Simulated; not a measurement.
# SCF settings study, CuO

CuO is taken as an experimental structure (space group C2/c), 4 atoms in the cell. Source: COD entry 1526990, which need not be the ambient phase.

```
O Cu
1.0
     2.34150   -1.71015    0.00000
     2.34150    1.71015    0.00000
    -0.86404    0.00000    5.05113
O Cu
2 2
Direct
  0.58300 0.41700 0.25000
  0.41700 0.58300 0.75000
  0.00000 0.50000 0.00000
  0.50000 0.00000 0.50000
```

Numbers behind element symbols give the atom's place in this list.

All numbers below come from DFT, r2SCAN, PAW, plane waves, scalar-relativistic.

* Plane-wave cutoff: 500 eV
* k-point mesh: 8×8×5 (Γ-centred)
* Occupations: Gaussian smearing, 0.03 eV
* Spin: off

The starting density is a sum of atomic densities corrected by a trained network, so it is already close to self-consistency.

A semilocal functional without U tends to delocalise d and f electrons, and can give a metal where the real compound is an insulator.

Launched as:
```sh
dft run input.yaml --threads 2 --pin off --max-ram 5120MiB --backend cpu --events-out ev --progress --plain --runs-dir out
```

Machine: 2 threads of Arm Neoverse V1 (shared host).

One run per row. The search for lower states is off throughout, and rows that name a mixer don't switch to direct minimisation unless they say so. “A, then B” is a new run with the settings A changed by B. Counts include iterations that the program adds to test a close or to solve more bands, and some failed runs stop two short of their limit.

```csv
settings,iteration limit,outcome,wall time (s),result against the default run
default SCF settings,default,converged in 9 iterations,11,reference
"Fermi–Dirac width 0.001 eV, no switch to direct minimisation",70,converged in 8 iterations,8.6,"free energy shifted by +0.1 meV/atom, zero-width estimate unchanged, forces change by up to 0.001 eV/Å"
cutoff 120 eV,70,converged in 9 iterations,1.9,"free energy shifted by +149000 meV/atom, so these numbers say nothing of the material, forces change by up to 1.653 eV/Å, pressure -87.7 GPa against -1.1"
"Anderson, β 2.0, history 8",70,input refused,0.55,"invalid value for `scf.mixing.beta`: must be finite and in (0, 1]; got 2"
"Anderson, β 2.0, history 8, then β lowered to 0.5",70,converged in 11 iterations,9.9,the same free energy
fixed occupations,70,converged in 8 iterations,9.4,"free energy shifted by +10.0 meV/atom, zero-width estimate shifted by +9.9 meV/atom, but the bands overlap, so whole fillings don't suit this cell, forces change by up to 0.045 eV/Å"
density-residual threshold 1e-4 eV,default,converged in 6 iterations,7.2,"the same free energy, forces change by up to 0.001 eV/Å"
1 band beyond the filled ones,70,converged in 9 iterations,8.7,the same free energy
"Anderson, β 0.5, history 2, no preconditioner",70,converged in 13 iterations,11,the same free energy
tetrahedron occupations,70,converged in 9 iterations,8,"free energy shifted by +0.7 meV/atom, zero-width estimate shifted by +0.7 meV/atom, forces change by up to 0.023 eV/Å"
"linear mixing, β 1.0, Kerker",70,not converged after 70 iterations,200,cycles
"linear mixing, β 1.0, Kerker, then a switch to direct minimisation allowed after 20 iterations, with a limit of 70",70,converged in 28 iterations,130,the same free energy
"linear mixing, β 1.0, Kerker, then mixing history raised to 8",70,converged in 10 iterations,9.4,the same free energy
"linear mixing, β 1.0, Kerker, then preconditioner removed",70,cut off at the time limit after 69 iterations,330,cycles
"linear mixing, β 1.0, Kerker, then β lowered to 0.25",70,converged in 41 iterations,22,the same free energy
"linear mixing, β 0.9, no preconditioner",70,not converged after 70 iterations,310,cycles
"linear mixing, β 0.9, no preconditioner, then β lowered to 0.225",70,converged in 25 iterations,15,the same free energy
"linear mixing, β 0.9, no preconditioner, then Kerker preconditioner added",70,not converged after 70 iterations,180,cycles
"linear mixing, β 0.9, no preconditioner, then mixing history raised to 8",70,converged in 8 iterations,8.4,the same free energy
"linear mixing, β 0.9, no preconditioner, then a switch to direct minimisation allowed after 20 iterations, with a limit of 70",70,converged in 29 iterations,190,the same free energy
```

With the default settings (MSR1 mixing, preconditioner Kerker) the run converges, with no gap on the k-mesh. At the default threshold and band count the same state takes 8 iterations at best (“linear mixing, β 0.9, no preconditioner, then mixing history raised to 8”) and 41 at worst (“linear mixing, β 1.0, Kerker, then β lowered to 0.25”). 5 of 20 runs gave no result.
